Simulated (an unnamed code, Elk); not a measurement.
## MnHg: Fourier components of the all-electron density

```
CELL_PARAMETERS angstrom
3.31500 0.00000 0.00000
0.00000 3.31500 0.00000
0.00000 0.00000 3.31500
ATOMIC_POSITIONS crystal
Mn 0.50000 0.50000 0.50000
Hg 0.00000 0.00000 0.00000
```

Atoms are numbered in the order listed.

The cell is COD entry 1522376, as deposited and not checked against the literature; nothing was relaxed.

Runs of this kind can end on a higher state of the open shell or of the magnetic order, so this needn't be the ground state of the method.

Spin–orbit coupling is left out, though it moves levels of the heavy atoms by tenths of an eV or more.

These are results of DFT, PBE, all-electron APW+lo, Dirac cores, scalar-relativistic bands in Elk 11.2.3 with local patches, not measurements.

Sampling and basis: a Γ-centred 10×10×10 k mesh, Fermi–Dirac smearing of 0.0544 eV, R·Kmax = 8 on the mean sphere radius, lmax = 10, spin-polarised from start moments Mn1 up, ending with a cell moment of 3.90 μB; the unnamed code's LAPW agrees with Elk's plain run of this crystal in finding no gap and within 0.2 μB a magnetic atom in the moment (where the two part, Elk's levels and gaps are left out).

|F| is in electrons for the cell listed above (2 atoms), for atoms at rest (no thermal factor, no anomalous dispersion); h k l refer to that cell's reciprocal vectors, one member of each set of equal d and |F|. The magnetic column is the Fourier component of the spin density alone, without orbital moment.

```tsv
h k l	count	d (Å)	sin θ/λ (1/Å)	F modulus (e)	magnetic F modulus (μB)
1 0 0	6	3.3150	0.151	?	?
0 1 -1	12	2.3441	0.213	85.32	2.410
1 1 -1	8	1.9139	0.261	46.03	1.835
2 0 0	6	1.6575	0.302	75.70	1.569
1 0 2	24	1.4825	0.337	42.76	1.259
1 1 2	24	1.3533	0.369	69.13	1.059
0 2 -2	12	1.1720	0.427	64.12	0.746
1 2 -2	24	1.1050	0.452	38.38	0.632
0 3 0	6	1.1050	0.452	38.41	0.666
3 0 -1	24	1.0483	0.477	60.15	0.545
3 1 1	24	0.9995	0.500	36.75	0.474
2 -2 2	8	0.9570	0.522	56.89	0.378
2 3 0	24	0.9194	0.544	35.31	0.340
1 -2 -3	48	0.8860	0.564	54.19	0.276
0 4 0	6	0.8287	0.603	51.89	0.214
2 -2 -3	24	0.8040	0.622	32.86	0.163
4 0 1	24	0.8040	0.622	32.90	0.197
4 1 -1	24	0.7814	0.640	49.87	0.148
3 3 0	12	0.7814	0.640	49.86	0.137
3 3 1	24	0.7605	0.657	31.80	0.113
2 4 0	24	0.7413	0.675	48.10	0.099
2 4 -1	48	0.7234	0.691	?	?
2 -3 3	24	0.7068	0.707	?	?
2 -4 -2	24	0.6767	0.739	45.08	0.033
3 4 0	24	0.6630	0.754	29.02	0.022
5 0 0	6	0.6630	0.754	29.04	0.052
3 -4 -1	48	0.6501	0.769	43.78	0.013
5 0 -1	24	0.6501	0.769	43.80	0.028
1 1 5	24	0.6380	0.784	28.22	0.024
3 -3 3	8	0.6380	0.784	28.19	0.009
```

Question: Fill in the row 2 4 -1.

Answer: |F| = 30.82 e, magnetic 0.083 μB.

Question: Fill in the row 1 0 0.

Answer: |F| = 51.18 e, magnetic 3.080 μB.

Question: Fill in the row 2 -3 3.

Answer: |F| = 46.50 e, magnetic 0.054 μB.

Question: What is F(000)?

Answer: The number of electrons in the cell, 105.

Wall times with 2 atoms in the input: unnamed code, 92 s on one thread (processor not recorded). Some hosts were shared, so the times are rough. The unnamed code was a development build.
